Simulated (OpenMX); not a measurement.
An input for OpenMX 3.8.5 (NiO2):

Contents of run.py:

```python
from ase.io import read
from ase.calculators.openmx import OpenMX

atoms = read('NiO2.xyz')

def calculator():
    omx = OpenMX(
        label='NiO2',
        command='openmx',
        nohup=True,
        xc='LSDA-CA',
        kpts=(9, 9, 5),
        system_currentdirectory='./',
        data_path='./DFT_DATA13',
        level_of_fileout=1,
        definition_of_atomic_species=[['Ni', 'Ni6.0S-s3p2d1', 'Ni_CA13S'], ['O', 'O5.0-s2p2d1', 'O_CA13']],
        hubbard_u_values=[['Ni', '1s', '0.0', '2s', '0.0', '3s', '0.0', '1p', '0.0', '2p', '0.0', '1d', '4.5'], ['O', '1s', '0.0', '2s', '0.0', '1p', '0.0', '2p', '0.0', '1d', '0.0']],
        atoms_speciesandcoordinates_unit='Ang',
        atoms_speciesandcoordinates=[['1', 'Ni', '0', '0', '0', 8.47, 7.53, 'on'], ['2', 'O', '0', '0', '0', 3.0, 3.0, 'off'], ['3', 'O', '0', '0', '0', 3.0, 3.0, 'off']],
        scf_spinpolarization='on',
        scf_hubbard_u=True,
        scf_hubbard_occupation='onsite',
        scf_electronictemperature=580.226,
        scf_energycutoff=500.0,
        scf_maxiter=120,
        scf_eigenvaluesolver='band',
        scf_mixing_type='rmm-diis',
        scf_init_mixing_weight=0.01,
        scf_min_mixing_weight=0.001,
        scf_max_mixing_weight=0.2,
        scf_mixing_history=8,
        scf_mixing_startpulay=20,
        scf_criterion=1e-07,
    )
    return omx

atoms.calc = calculator()
print('forces_eV_A', atoms.get_forces().round(6).tolist())
print('energy_eV', round(atoms.get_potential_energy(), 6))
```

Contents of NiO2.xyz:

```xyz
3
Lattice="2.8637960000 0.0111230000 0.0466540000 -1.4222660000 2.3862260000 -0.0350620000 0.0769830000 -0.0223610000 4.5753060000" Properties=species:S:1:pos:R:3 pbc="T T T"
Ni     0.0384915000     -0.0111805000      2.2876530000
O      0.0290513329      1.5879517382      1.3371381937
O      1.4894616671      0.7870362618      3.2497598063
```

Potentials or basis: OpenMX 2013 LDA set, Ni6.0S-s3p2d1, O5.0-s2p2d1, grid cutoff 500 Ry.

Command:

```console
$ python run.py > run.log
```

Problem. Does this run start?

Solution. The run stopped without a result. It printed:

Output:

```text
tor()
                 ^^^^^^^^^^^^
  File "<dir>", line 7, in calculator
  File "<dir>", line 99, in __init__
  File "<dir>", line 1097, in __init__
  File "<dir>", line 674, in __init__
  File "<dir>", line 457, in set
  File "<dir>", line 245, in equal
  File "<dir>", line 2167, in shape
ValueError: setting an array element with a sequence. The requested array has an inhomogeneous shape after 1 dimensions. The detected shape was (2,) + inhomogeneous part.
```

Time and hardware: the OpenMX run behind this (3 atoms in its input) lasted 0.56 s of wall time on one thread of Arm Neoverse V1. The host was shared with other jobs, which can slow a run.
